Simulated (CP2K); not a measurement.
# SbAs under changes of volume

One of the cells (26.599 Å³/atom); the others are scaled copies at fixed shape and fractional positions:

```
Sb As
1.0
     4.39571    0.00000    0.00000
     2.51574    3.60463    0.00000
     2.51574    1.31207    3.35736
Sb As
1 1
Direct
  0.77090 0.77090 0.77090
  0.22910 0.22910 0.22910
```

The cell is a database's computed one.

| Property | Result |
| --- | --- |
| Program | CP2K 2026.2 |
| Functional | PBEsol |
| Potentials or basis | POTENTIAL_UZH Sb GTH-PBE-q5, As GTH-PBE-q5; TZVP-MOLOPT-PBE-GTH basis |
| Density cutoff | 6123 eV |
| k mesh | 8 × 8 × 8 |
| Occupations | fermi-dirac, width 0.05 eV |
| Spin | no spin polarisation |

```tsv
volume (Å³/atom)	energy over the lowest point (meV/atom)	pressure (GPa)	largest force (eV/Å)
25.003	27.97	5.2	0.804
25.535	13.48	3.5	0.645
26.067	?	?	?
26.599	0.00	0.6	0.364
27.131	0.04	-0.6	0.239
27.663	4.01	-1.8	0.123
28.194	11.52	-2.8	0.014
```

Q: What does the run at 26.067 Å³/atom give?

A: Energy over the lowest point 4.33 meV/atom; pressure 2.0 GPa; largest force 0.498 eV/Å.

Worked out: A Birch-Murnaghan fit of order 3 (a polynomial in V^(-2/3)) to the other rows has its minimum at 26.86 Å³/atom with B0 = V·E''(V) = 63 GPa and B' = 4.1 at fixed shape and positions, which overstates the stiffness. It gives 4.33 meV/atom at 26.067 Å³/atom, against the run's 4.33, and -dE/dV = 2.0 GPa, against 2.0.

Energies are extrapolated to zero smearing.

Caveats: the potentials were made for another functional, which shifts forces and pressure; the basis of atomic orbitals isn't converged, which shifts pressures, moduli and gaps.

Run times: 7 timed runs behind this (PBEsol single point; inputs of 2 atoms) needed 12 to 17 s of wall time each (median 14 s), on one thread of Arm Neoverse V2. Launch command: `OMP_NUM_THREADS=1 cp2k.psmp -i sbas_eos.inp -o sbas_eos.out`. The hosts were shared with other jobs, which can slow a run.
